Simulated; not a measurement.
# CsCl: single points about a listed cell

A set of self-consistent runs on CsCl under random distortions, further strains and shifts, swapped elements, to map its energy surface near the listed cell.

Computed with an electronic-structure code (DFT PBE, scalar-relativistic, plane waves, PAW, unless a step's input says otherwise).

2 further runs of the same task are left out: 1 that didn't finish, 1 set aside as unsound or not needed.

### 1 Starting point

It takes space group Pm-3m (No. 221, cubic). The conventional cell has a = 4.123 Å, b = 4.123 Å, c = 4.123 Å, α = 90.00°, β = 90.00°, γ = 90.00°. Cs (site symmetry m-3m) has 8 Cl at 3.57 Å as nearest neighbours. Cl (site symmetry m-3m) is surrounded by 8 Cs at 3.57 Å.

Coordinates:

```cif
data_structure
_symmetry_space_group_name_H-M 'Pm-3m'
_symmetry_Int_Tables_number 221
_cell_length_a 4.1230
_cell_length_b 4.1230
_cell_length_c 4.1230
_cell_angle_alpha 90.000
_cell_angle_beta 90.000
_cell_angle_gamma 90.000
_cell_volume 70.09
loop_
_atom_site_label
_atom_site_type_symbol
_atom_site_symmetry_multiplicity
_atom_site_Wyckoff_symbol
_atom_site_fract_x
_atom_site_fract_y
_atom_site_fract_z
_atom_site_occupancy
Cs1 Cs 1 a 0.00000 0.00000 0.00000 1
Cl1 Cl 1 b 0.50000 0.50000 0.50000 1
```

The structure comes from the Crystallography Open Database.

### 2 One element swapped, cell strained: Cl → I, first probe

What differs from the listed cell: I takes all sites of Cl, and lengths are scaled by 1.064 as a first guess of the size; strain xx, yy, zz, yz, xz, xy = +4.7, +4.7, +4.7, +0.0, +0.0, +0.0 %.

File input.yaml:

```yaml
crystal:
  lattice:
    - [4.594894414, 0.0, 0.0]
    - [0.0, 4.594894414, 0.0]
    - [0.0, 0.0, 4.594894414]
  atoms:
    - { symbol: Cs, position: [0.0, 0.0, 0.0] }
    - { symbol: I, position: [0.5, 0.5, 0.5] }
basis:
  ecutwfc: 420
kpoints:
  mp_grid: { grid: [4, 4, 4] }
hamiltonian:
  xc: pbe
scf:
  occupations: { method: gaussian, width: 0.1 }
output:
  forces: true
  stress: true
  eigenvalues: true
```

On the command line:

```console
$ dft run input.yaml --threads 1 --pin off --max-ram 1331MiB --backend cpu --events-out ev --progress --plain --runs-dir out
```

Log, cut to the lines that bear on the results:

```text
Warning: RAYON_NUM_THREADS=1 ignored (pool sized by the plan → 1); use --threads N
[...]
Pseudopotentials: kind: paw
Pseudopotential: Cs, paw, valence charge 9, recommended cutoff 420 eV (normal), Cs.paw
Pseudopotential: I, paw, valence charge 17, recommended cutoff 420 eV (normal), I.paw
Functional definition: PBE
[...]
Crystal: 2 atoms, lattice volume = 97.012 Å³
Basis set: ecut = 420 eV, 1863 PW (Γ), exchange–correlation on 64×64×64 points (8 copies of the dense FFT grid, shifted against one another)
Bands: 17, of which v1, the nominal top of the filled ones, is band 13 counted from 1 (12 counted from 0)
Symmetry: 48 space group operations
Space group: Pm-3m (ITA 221), of the structure as read, at distance tolerance 4.6e-5 Å
k-points: 10 of 64
[...]
SCF iter   1: F=—  HF=-13186.742882 eV  |F-HF|=—  |Δ(HF+E_count)|=         —  Δρ=3.50e-4  dr2=6.89e-5  ethr=1.77e-3  ⟨swp⟩=7.9  Hψ=963  notcnv=0
[...]
SCF iter   6: F=-13186.743700 eV  HF=-13186.743700 eV  |F-HF|=4.71e-10  |Δ(HF+E_count)|=   1.68e-8  Δρ=6.75e-7  dr2=6.36e-10  ethr=4.32e-11  ⟨swp⟩=4.0  Hψ=841  notcnv=0
[...]
SCF converged after 6 iterations
Free energy (F): -13186.743700 eV
[...]
E sigma→0 (E₀):  -13186.743700 eV
Fermi energy:    5.733516 eV
[...]
--- Forces (eV/Å), atoms counted from 1 ---
  atom   1  Cs    -0.00000000     0.00000000     0.00000000
  atom   2  I      0.00000000     0.00000000     0.00000000
[...]
--- Stress (GPa, compression-positive) ---
        0.529090       0.000000       0.000000
        0.000000       0.529090      -0.000000
        0.000000       0.000000       0.529090
  P = ⅓ Tr σ = 0.5291 GPa (5.291 kbar)
--- Band table (eV; the first three rows and the last of 10) ---
  k-point 0: bands = ["-39.0543", "-39.0543", "-39.0543", "-39.0530", "-39.0530", "-16.5781", "-6.8053", "-3.2845", "-3.2845", "-3.2845", "3.7298", "3.7298", "3.7298", "7.6459", "8.0385", "8.0385", "11.5595"]
[...]
```

Wall time 3.3 s (1 thread of an x86-64 CPU, shared host); peak memory 0.35 GiB.

### 3 One element swapped, cell strained: Cl → I

input.yaml, as its differences from that of step 2:

```diff
@@ -11,3 +11,3 @@
 kpoints:
-  mp_grid: { grid: [4, 4, 4] }
+  mp_grid: { grid: [6, 6, 6] }
 hamiltonian:
@@ -15,3 +15,3 @@
 scf:
-  occupations: { method: gaussian, width: 0.1 }
+  occupations: { method: gaussian, width: 0.02 }
 output:
```

On the command line:

```console
$ dft run input.yaml --threads 1 --pin off --max-ram 1331MiB --backend cpu --events-out ev --progress --plain --runs-dir out
```

Log, cut to the lines that bear on the results:

```text
Warning: RAYON_NUM_THREADS=1 ignored (pool sized by the plan → 1); use --threads N
[...]
[... 4 set-up lines as earlier in the session ...]
[...]
Crystal: 2 atoms, lattice volume = 97.012 Å³
Basis set: ecut = 420 eV, 1863 PW (Γ), exchange–correlation on 64×64×64 points (8 copies of the dense FFT grid, shifted against one another)
Bands: 17, of which v1, the nominal top of the filled ones, is band 13 counted from 1 (12 counted from 0)
[... 2 set-up lines as earlier in the session ...]
k-points: 20 of 216
[...]
SCF iter   1: F=—  HF=-13186.745124 eV  |F-HF|=—  |Δ(HF+E_count)|=         —  Δρ=3.53e-4  dr2=7.88e-5  ethr=1.77e-3  ⟨swp⟩=9.1  Hψ=2044  notcnv=0
[...]
SCF iter   6: F=-13186.746123 eV  HF=-13186.746123 eV  |F-HF|=7.39e-10  |Δ(HF+E_count)|=  6.75e-10  Δρ=9.28e-7  dr2=6.42e-10  ethr=5.02e-11  ⟨swp⟩=3.5  Hψ=1492  notcnv=0
[...]
SCF converged after 6 iterations
Free energy (F): -13186.746123 eV
[...]
E sigma→0 (E₀):  -13186.746123 eV
Fermi energy:    5.730333 eV
[...]
--- Forces (eV/Å), atoms counted from 1 ---
  atom   1  Cs    -0.00000000    -0.00000000     0.00000000
  atom   2  I      0.00000000     0.00000000    -0.00000000
[...]
--- Stress (GPa, compression-positive) ---
        0.514271      -0.000000       0.000000
        0.000000       0.514271       0.000000
        0.000000       0.000000       0.514271
  P = ⅓ Tr σ = 0.5143 GPa (5.143 kbar)
--- Band table (eV; the first three rows and the last of 20) ---
  k-point 0: bands = ["-39.0592", "-39.0592", "-39.0592", "-39.0579", "-39.0579", "-16.5769", "-6.8087", "-3.2835", "-3.2835", "-3.2835", "3.7273", "3.7273", "3.7273", "7.6449", "8.0381", "8.0381", "11.5598"]
[...]
```

Wall time 4.7 s (1 thread of an x86-64 CPU, shared host); peak memory 0.38 GiB.

### 4 A random distortion, cell strained

Against the listed cell: strain xx, yy, zz, yz, xz, xy = +3.4, +3.1, +3.1, -1.0, -0.4, -0.2 %; atoms moved by 0.10 Å root mean square, at most 0.10 Å.

File input.yaml:

```yaml
crystal:
  lattice:
    - [4.26392414, -0.00952413, -0.01542002]
    - [-0.00952413, 4.25159637, -0.04123]
    - [-0.01542002, -0.04123, 4.24961733]
  atoms:
    - { symbol: Cs, position: [0.0102764977, -0.0219694397, -0.0001188455] }
    - { symbol: Cl, position: [0.4897235023, 0.5219694397, 0.5001188455] }
basis:
  ecutwfc: 420
kpoints:
  mp_grid: { grid: [6, 6, 6] }
hamiltonian:
  xc: pbe
scf:
  occupations: { method: gaussian, width: 0.02 }
output:
  forces: true
  stress: true
  eigenvalues: true
```

On the command line:

```console
$ dft run input.yaml --threads 1 --pin off --max-ram 1331MiB --backend cpu --events-out ev --progress --plain --runs-dir out
```

Log, cut to the lines that bear on the results:

```text
Warning: RAYON_NUM_THREADS=1 ignored (pool sized by the plan → 1); use --threads N
[...]
[... 2 set-up lines as earlier in the session ...]
Pseudopotential: Cl, paw, valence charge 7, recommended cutoff 420 eV (normal), Cl.paw
[... 1 set-up line as earlier in the session ...]
[...]
Crystal: 2 atoms, lattice volume = 77.030 Å³
Basis set: ecut = 420 eV, 1495 PW (Γ), exchange–correlation on 60×60×60 points (8 copies of the dense FFT grid, shifted against one another)
Bands: 12, of which v1, the nominal top of the filled ones, is band 8 counted from 1 (7 counted from 0)
Symmetry: 1 space group operations
Space group: P1 (ITA 1), of the structure as read, at distance tolerance 4.3e-5 Å
k-points: 112 of 216 (time reversal used)
[...]
SCF iter   1: F=—  HF=-6754.120023 eV  |F-HF|=—  |Δ(HF+E_count)|=         —  Δρ=2.73e-4  dr2=6.85e-5  ethr=1.77e-3  ⟨swp⟩=8.5  Hψ=9902  notcnv=0
[...]
SCF iter   6: F=-6754.120574 eV  HF=-6754.120574 eV  |F-HF|=3.46e-10  |Δ(HF+E_count)|=   2.03e-8  Δρ=8.77e-7  dr2=8.94e-10  ethr=3.30e-11  ⟨swp⟩=2.1  Hψ=4775  notcnv=0
[...]
SCF converged after 6 iterations
Free energy (F): -6754.120574 eV
[...]
E sigma→0 (E₀):  -6754.120574 eV
Fermi energy:    4.681733 eV
[...]
--- Forces (eV/Å), atoms counted from 1 ---
  atom   1  Cs    -0.04029574     0.08314918     0.01061557
  atom   2  Cl     0.04028251    -0.08313733    -0.01061432
[...]
--- Stress (GPa, compression-positive) ---
       -0.345304      -0.086752       0.021800
       -0.086752      -0.282818       0.069279
        0.021800       0.069279      -0.256381
  P = ⅓ Tr σ = -0.2948 GPa (-2.948 kbar)
--- Band table (eV; the first three rows and the last of 112) ---
  k-point 0: bands = ["-17.2435", "-9.8164", "-3.8007", "-3.7961", "-3.7865", "2.2278", "2.2394", "2.2480", "7.1155", "7.7206", "7.7800", "11.8850"]
[...]
```

It took 18 s on 1 thread of an x86-64 CPU, shared host; peak memory 0.44 GiB.

### 5 A distortion of lower symmetry

Against the listed cell: strain xx, yy, zz, yz, xz, xy = +4.1, +3.4, -2.3, +0.0, -0.1, +0.0 %; atoms moved by 0.25 Å root mean square, at most 0.25 Å.

File input.yaml:

```yaml
crystal:
  lattice:
    - [4.29006396, 0.0, -0.00523621]
    - [0.0, 4.26392414, 0.0]
    - [-0.00523621, 0.0, 4.02961405]
  atoms:
    - { symbol: Cs, position: [-0.0402335697, 0.0, 0.0453642903] }
    - { symbol: Cl, position: [0.5402335697, 0.5, 0.4546357097] }
basis:
  ecutwfc: 420
kpoints:
  mp_grid: { grid: [6, 6, 6] }
hamiltonian:
  xc: pbe
scf:
  occupations: { method: gaussian, width: 0.02 }
output:
  forces: true
  stress: true
  eigenvalues: true
```

On the command line:

```console
$ dft run input.yaml --threads 1 --pin off --max-ram 1331MiB --backend cpu --events-out ev --progress --plain --runs-dir out
```

Log, cut to the lines that bear on the results:

```text
Warning: RAYON_NUM_THREADS=1 ignored (pool sized by the plan → 1); use --threads N
[...]
[... 4 set-up lines as earlier in the session ...]
[...]
Crystal: 2 atoms, lattice volume = 73.712 Å³
Basis set: ecut = 420 eV, 1433 PW (Γ), exchange–correlation on 60×60×54 points (8 copies of the dense FFT grid, shifted against one another)
Bands: 12, of which v1, the nominal top of the filled ones, is band 8 counted from 1 (7 counted from 0)
Symmetry: 2 space group operations
Space group: Pm (ITA 6), of the structure as read, at distance tolerance 4.2e-5 Å
k-points: 80 of 216 (time reversal used)
[...]
SCF iter   1: F=—  HF=-6754.024945 eV  |F-HF|=—  |Δ(HF+E_count)|=         —  Δρ=3.14e-4  dr2=7.88e-5  ethr=1.77e-3  ⟨swp⟩=8.4  Hψ=7003  notcnv=0
[...]
SCF iter   6: F=-6754.025283 eV  HF=-6754.025283 eV  |F-HF|=8.09e-10  |Δ(HF+E_count)|=   1.35e-8  Δρ=9.49e-7  dr2=4.99e-10  ethr=4.52e-11  ⟨swp⟩=2.3  Hψ=3445  notcnv=0
[...]
SCF converged after 6 iterations
Free energy (F): -6754.025283 eV
[...]
E sigma→0 (E₀):  -6754.025283 eV
Fermi energy:    5.105987 eV
[...]
--- Forces (eV/Å), atoms counted from 1 ---
  atom   1  Cs     0.31759290    -0.00000000    -0.31948068
  atom   2  Cl    -0.31760727     0.00000000     0.31948938
[...]
--- Stress (GPa, compression-positive) ---
        0.642948      -0.000000      -0.974004
       -0.000000       1.103020       0.000000
       -0.974004       0.000000       2.095466
  P = ⅓ Tr σ = 1.2805 GPa (12.805 kbar)
--- Band table (eV; the first three rows and the last of 80) ---
  k-point 0: bands = ["-16.7866", "-9.5769", "-3.3778", "-3.3603", "-3.1970", "2.4167", "2.5060", "2.6231", "7.5888", "8.1182", "8.4136", "12.1479"]
[...]
```

It took 13 s on 1 thread of an x86-64 CPU, shared host; peak memory 0.41 GiB.

### 6 Changed: mp_grid.grid [3, 3, 3], accuracy high, ecutwfc left out

input.yaml, as its differences from that of step 5:

```diff
@@ -8,6 +8,4 @@
     - { symbol: Cl, position: [0.5402335697, 0.5, 0.4546357097] }
-basis:
-  ecutwfc: 420
 kpoints:
-  mp_grid: { grid: [6, 6, 6] }
+  mp_grid: { grid: [3, 3, 3] }
 hamiltonian:
@@ -18,3 +16,4 @@
   forces: true
+  eigenvalues: true
   stress: true
-  eigenvalues: true
+accuracy: high
```

On the command line:

```console
$ dft run input.yaml --threads 1 --pin off --max-ram 1331MiB --backend cpu --events-out ev --progress --plain --runs-dir out
```

Log:

```text
Warning: RAYON_NUM_THREADS=1 ignored (pool sized by the plan → 1); use --threads N
Engine: dft, x86_64-unknown-linux-gnu
[... 4 set-up lines as earlier in the session ...]
  parameter kappa = 0.804
  parameter beta = 0.06672455060314922
  exchange = pbe_x(kappa = kappa, mu = beta*pi^2/3)
  correlation = pbe_c(beta = beta)
Crystal: 2 atoms, lattice volume = 73.712 Å³
Basis set: ecut = 420 eV, 1433 PW (Γ), exchange–correlation on 72×72×64 points (8 copies of the dense FFT grid, shifted against one another)
Bands: 12, of which v1, the nominal top of the filled ones, is band 8 counted from 1 (7 counted from 0)
[... 2 set-up lines as earlier in the session ...]
k-points: 10 of 27 (time reversal used)
Non-local potential: Cs, projectors of the file, l = 0: 3, l = 1: 2, l = 2: 2, l = 3: 2
Non-local potential: Cl, projectors of the file, l = 0: 2, l = 1: 2, l = 2: 2
PAW form: soft (Blöchl's): semilocal exchange-correlation on the pseudo side does not see the compensation charge
PAW one-centre angular grid: Cs, 194 points (default); XC on 64 Gauss nodes
PAW one-centre angular grid: Cl, 110 points (default); XC on 64 Gauss nodes
Initial density: superposition of atomic densities (neutral atoms: chi_scale 0, normalization atom), corrected by the library's trained network
Initial wavefunctions: pseudopotential atomic-orbital guess
Functional: x = pbe(κ = 0.804, μ = 0.2195149727645171), c = pbe(β = 0.06672455060314922)
SCF iter   1: F=—  HF=-6754.020713 eV  |F-HF|=—  |Δ(HF+E_count)|=         —  Δρ=2.91e-4  dr2=6.04e-5  ethr=1.77e-3  ⟨swp⟩=8.3  Hψ=867  notcnv=0
preconditioner: auto → none  [insulator: Δε(μ)=4.970 eV  Ē_g=12.083 eV  σ=0.020 eV  W_gap=1.00  n_scr=10 (ndim 8)  ℏωp=16.2 eV  f_vac=0.001  D(μ)=0.00/eV (n_scr^D=0)  ε∞_Penn≈2.8]
SCF iter   2: F=—  HF=-6754.020964 eV  |F-HF|=—  |Δ(HF+E_count)|=   2.51e-4  Δρ=1.54e-4  dr2=9.99e-6  ethr=3.78e-7  ⟨swp⟩=3.3  Hψ=350  notcnv=0
SCF iter   3: F=—  HF=-6754.021019 eV  |F-HF|=—  |Δ(HF+E_count)|=   5.50e-5  Δρ=6.00e-5  dr2=2.70e-6  ethr=6.24e-8  ⟨swp⟩=2.0  Hψ=188  notcnv=0
iter 4 did not close the SCF: its close was put off for the readings that it lacked (scf_convergence_deferred on its scf_iter line)
SCF iter   4: F=-6754.021029 eV  HF=-6754.021028 eV  |F-HF|=4.12e-7  |Δ(HF+E_count)|=   9.03e-6  Δρ=1.30e-5  dr2=9.87e-8  ethr=1.69e-8  ⟨swp⟩=2.0  Hψ=190  notcnv=0
iter 5 did not close the SCF: its close was put off for the readings that it lacked (scf_convergence_deferred on its scf_iter line)
SCF iter   5: F=-6754.021029 eV  HF=-6754.021029 eV  |F-HF|=1.16e-8  |Δ(HF+E_count)|=   4.70e-7  Δρ=3.07e-6  dr2=7.72e-9  ethr=6.17e-10  ⟨swp⟩=2.0  Hψ=200  notcnv=0
iter 6 met the thresholds in force, and the SCF goes on for the forces or the stress (scf.convergence.dr2_threshold)
SCF iter   6: F=-6754.021029 eV  HF=-6754.021029 eV  |F-HF|=1.02e-10  |Δ(HF+E_count)|=   1.44e-8  Δρ=1.01e-6  dr2=7.61e-10  ethr=4.82e-11  ⟨swp⟩=2.0  Hψ=430  notcnv=0
SCF iter   7: F=—  HF=-6754.021029 eV  |F-HF|=—  |Δ(HF+E_count)|=  1.83e-10  Δρ=2.65e-7  dr2=4.13e-11  ethr=4.76e-12  ⟨swp⟩=2.6  Hψ=170  notcnv=0
SCF iter   8: F=-6754.021029 eV  HF=-6754.021029 eV  |F-HF|=0.00e0  |Δ(HF+E_count)|=  5.00e-11  Δρ=3.85e-8  dr2=1.01e-12  ethr=1.00e-12  ⟨swp⟩=5.9  Hψ=503  notcnv=0
SCF 1 converged in 8 iterations: F = -6754.021029 eV  dr2 = 1.01e-12
SCF converged after 8 iterations
Free energy (F): -6754.021029 eV
Harris-Foulkes:  -6754.021029 eV  (|F-HF|=0.00e0)
Internal energy: -6754.021029 eV  (E = F + TS)
E sigma→0 (E₀):  -6754.021029 eV
Fermi energy:    5.108756 eV
--- Per-component energies (eV) ---
  E_band       = -60.911173
  E_kinetic    = 304.909238
  E_local      = -459.853292  (includes V_loc(G=0)·N_el)
  E_nonlocal   = 58.598606
  E_hartree    = 151.623175
  E_xc         = -282.772459
  E_vxc        = -250.209516  (∫ρ·V_xc dr)
  E_paw        = -5726.024987  (= ΣΔE_a)
  E_vpaw       = -17.602659  (= ΣTr[D̂ρ^β])
  E_aug_tail   = 0.000088  (compensation charges beyond the density's cutoff)
  E_ewald      = -800.501399
  E_smearing   = -0.000000  (= −TS)
  E_closure    = -0.000000  (closes the sum)
  Σ components = -6754.021029   (vs F -6754.021029, Δ=0.00e0)
--- Forces (eV/Å), atoms counted from 1 ---
  atom   1  Cs     0.31378547    -0.00000000    -0.31683320
  atom   2  Cl    -0.31378509     0.00000000     0.31683148
  max |Σ_I F_I| component: 1.72e-6 eV/Å
--- Stress (GPa, compression-positive) ---
        0.644709      -0.000000      -0.969803
       -0.000000       1.095582       0.000000
       -0.969803       0.000000       2.178428
  P = ⅓ Tr σ = 1.3062 GPa (13.062 kbar)
--- Band table (eV; the first three rows and the last of 10) ---
  k-point 0: bands = ["-16.7867", "-9.5721", "-3.3779", "-3.3605", "-3.1969", "2.4205", "2.5099", "2.6272", "7.5904", "8.1190", "8.4146", "12.1481"]
  k-point 1: bands = ["-16.7123", "-9.5744", "-3.7920", "-3.2682", "-3.2550", "1.7541", "2.3582", "2.3914", "8.6836", "9.4824", "10.4478", "11.4547"]
  k-point 2: bands = ["-16.7405", "-9.6205", "-3.6365", "-3.2982", "-3.1446", "1.7711", "2.3254", "2.5700", "8.6178", "9.1455", "9.9181", "11.2327"]
  k-point 9: bands = ["-16.6383", "-9.4965", "-3.8402", "-3.6813", "-3.6557", "1.8847", "1.9311", "2.1935", "9.4601", "10.4272", "10.7466", "11.4031"]
```

It took 3.4 s on 1 thread of an x86-64 CPU, shared host; peak memory 0.33 GiB.

| run | ending | energy change | pressure (GPa) | gap (eV) | force (eV/Å) | cycles | time |
| --- | --- | --- | --- | --- | --- | --- | --- |
| step 5 | converged | 0 | 1.3 | 4.97 | 0.45 | 6 | 13 s |
| variant | converged | +2.1 meV/atom | 1.3 | 4.96 | 0.45 | 8 | 3.4 s |

Changing the k-point mesh and accuracy level moves the energy by +2.1 meV/atom. Cost: 8 SCF cycles against 6, 3.4 s against 13 s.

### 7 Results

| step | case | energy (meV/atom) | pressure (GPa) | largest force (eV/Å) | gap on the mesh (eV) |
| --- | --- | --- | --- | --- | --- |
| 3 | one element swapped, cell strained: Cl → I | n/a | 0.5 | 0.00 | 3.83 |
| 4 | a random distortion, cell strained | +0.0 | -0.3 | 0.09 | 4.87 |
| 5 | a distortion of lower symmetry | +47.6 | 1.3 | 0.45 | 4.97 |

Energies are counted from step 4, with the smearing taken to zero. Other atoms or functionals have another zero of energy (n/a). 

In words: Among the distorted cells of the listed formula and level the largest force, 0.45 eV/Å, comes in step 5, shared by 2 atoms. Among the distorted cells of the listed formula and level the gap runs from 4.87 eV to 4.97 eV. These runs have no spin-orbit coupling; with I it would split and shift bands.

The gaps are Kohn-Sham values of a semilocal functional, not quasiparticle or optical gaps. Such gaps usually fall short of the measured ones; spin-orbit coupling, left out here, narrows gaps with I, so the two errors partly cancel.
